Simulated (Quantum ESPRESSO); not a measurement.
SiC (Moissanite 3C):

```xyz
2
Lattice="0.0000 2.1790 2.1790 2.1790 0.0000 2.1790 2.1790 2.1790 0.0000" Properties=species:S:1:pos:R:3 pbc="T T T"
Si    0.0000    0.0000    0.0000
C     3.2685    3.2685    3.2685
```

Base run:

| Quantity | Value |
| --- | --- |
| Program | Quantum ESPRESSO 7.5 |
| Functional | LDA |
| Potentials or basis | PseudoDojo 0.4.1 SR LDA stringent |
| Cutoff | 1116 eV |
| Density cutoff | 4463 eV |
| k mesh | 10 × 10 × 10 |
| Occupations | fermi-dirac, width 0.05 eV |
| Spin | no spin polarisation |

Its results: band gap on the k mesh 1.33 eV, indirect (least direct gap 4.53 eV); pressure -5.0 GPa.

The run is repeated on the same cell with these changes: functional from LDA to PBEsol; potentials or basis from PseudoDojo 0.4.1 SR LDA stringent to PseudoDojo 0.4.1 SR PBEsol standard. What comes out?

Band gap on the k mesh 1.24 eV, indirect (least direct gap 4.46 eV); pressure -0.2 GPa.

Not every run made on this cell is shown here.

Wall-clock times with 2 atoms in the input: PBEsol band structure, 14 s on one thread of AMD EPYC 7R13 (Zen 3); LDA band structure, 24 s on one thread of Arm Neoverse V1. This isn't a like-for-like benchmark. The hosts were shared with other jobs.
